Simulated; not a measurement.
# MgO: a run for elastic constants

The task is a run for elastic constants on MgO. The structure is shown as the input types it.

The COD entry's cell or inner coordinates are ideal or old and differ from later refinements, so a difference from it is no clean test against experiment.

Method: DFT, LDA, PAW with the program's default frozen-core files, scalar-relativistic; elastic constants from stresses of strained cells.

### 1 The structure to begin with

The structure is cubic, space group Fm-3m (No. 225). The conventional cell has a = 4.159 Å, b = 4.159 Å, c = 4.159 Å, α = 90.00°, β = 90.00°, γ = 90.00°. Mg (site symmetry m-3m) has 6 O at 2.08 Å as nearest neighbours. O (site symmetry m-3m) has 6 Mg at 2.08 Å as nearest neighbours.

Coordinates:

```cif
data_structure
_symmetry_space_group_name_H-M 'Fm-3m'
_symmetry_Int_Tables_number 225
_cell_length_a 4.1592
_cell_length_b 4.1592
_cell_length_c 4.1592
_cell_angle_alpha 90.000
_cell_angle_beta 90.000
_cell_angle_gamma 90.000
_cell_volume 71.95
loop_
_atom_site_label
_atom_site_type_symbol
_atom_site_symmetry_multiplicity
_atom_site_Wyckoff_symbol
_atom_site_fract_x
_atom_site_fract_y
_atom_site_fract_z
_atom_site_occupancy
Mg1 Mg 4 a 0.00000 0.00000 0.00000 1
O1 O 4 b 0.50000 0.00000 0.00000 1
```

### 2 Running it

Input file input.yaml:

```yaml
crystal:
  lattice:
    - [0.0, 2.07959406613, 2.07959406613]
    - [2.07959406613, 0.0, 2.07959406613]
    - [2.07959406613, 2.07959406613, 0.0]
  atoms:
    - { symbol: Mg, position: [0.0, 0.0, 0.0] }
    - { symbol: O, position: [0.5, 0.5, 0.5] }
kpoints:
  mp_grid: { grid: [1, 1, 1] }
scf:
  occupations: { method: fixed }
  max_iter: 100
hamiltonian:
  xc: lda
  pseudopotentials: { kind: paw }
elastic:
  mode: clamped_ion
  stencil: four_point
  amplitude: 0.003
```

On the command line:

```
dft run input.yaml --threads 1 --pin off --max-ram 2560MiB --backend cpu --events-out ev --progress --plain --runs-dir out
```

**Question.** How will this run end, and is anything wrong with its input?

This run ends as converged. It gives a pressure of 80 GPa, which is large; a structure far from rest gives such values too, whatever the setting.

In the input, kpoints.mp_grid.grid is [1, 1, 1]. The zone is sampled at a single point, which suits only large cells or molecules.

Run again and compare: set kpoints.mp_grid.grid to [10, 10, 10].

Of two timed runs behind this (inputs of 2 atoms), the shorter took 1.5 s of wall time and the longer 15 s, on one thread of Arm Neoverse V1. Among them: LDA elastic-constant run, 15 s. The hosts were shared with other jobs. The program was a development build.
